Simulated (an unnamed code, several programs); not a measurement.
A 7-atom cell of Ta2O5 started from a crystallographic database, relaxed with r2SCAN in the unnamed code (plane waves, PAW): space group Pmmm (No. 47), orthorhombic; a = 3.666 Å, b = 3.857 Å, c = 6.457 Å in the conventional setting, 13.04 Å³ an atom. Ta is surrounded by 6 O at 1.93–2.17 Å; Ta is surrounded by 6 O at 1.83–2.07 Å; O is surrounded by 3 Ta at 2.07–2.17 Å; O is surrounded by 2 Ta at 1.93 Å; O is surrounded by 2 Ta at 1.83 Å. The cell was then scaled with its shape and fractional coordinates held, which makes it stiffer than a relaxed compression. The values are computed, spin-unpolarised, and not measurements.

| V (Å³/atom) | E (meV/atom) |
| --- | --- |
| 12.259 | 40.98 |
| 13.042 | 0.00 |
| 13.433 | 8.66 |
| 13.824 | 33.00 |

Question: Pass a cubic E = c₀ + c₁u + c₂u² + c₃u³, with u = V − 13.139 Å³, through these points.

Answer: c₀ = 0.53, c₁ = +11.219, c₂ = 58.137, c₃ = -7.7727 (meV and Å³).

Question: Where is the minimum, and what bulk modulus follows?

Answer: dE/du = 0 at u = -0.095, so V₀ = 13.04 Å³. B = V₀ d²E/dV² = 13.04 × (2c₂ + 6c₃u) = 13.04 × 120.690 = 1574 meV/Å³, and 1 meV/Å³ is 0.16022 GPa: 252 GPa. A third-order Birch-Murnaghan fit to all five points gives 13.04 Å³ and 250 GPa.

Question: Predict the energy and the pressure at the withheld volume, 12.651 Å³.

Answer: With u = -0.488: E ≈ 9.80 meV and P = −dE/dV ≈ +8.18 GPa. The run gives 9.71 meV and, from its stress, +8.16 GPa.

Run times: 5 of the runs behind this (r2SCAN single point; inputs of 7 atoms) took 11 to 13 s of wall time each (median 11 s), on 2 threads of Arm Neoverse V2. Launch command: `dft run input.yaml --threads 2 --pin off --max-ram 3686MiB --backend cpu --events-out ev --progress --plain --runs-dir out`. The hosts were shared, and the unnamed code was a development build.
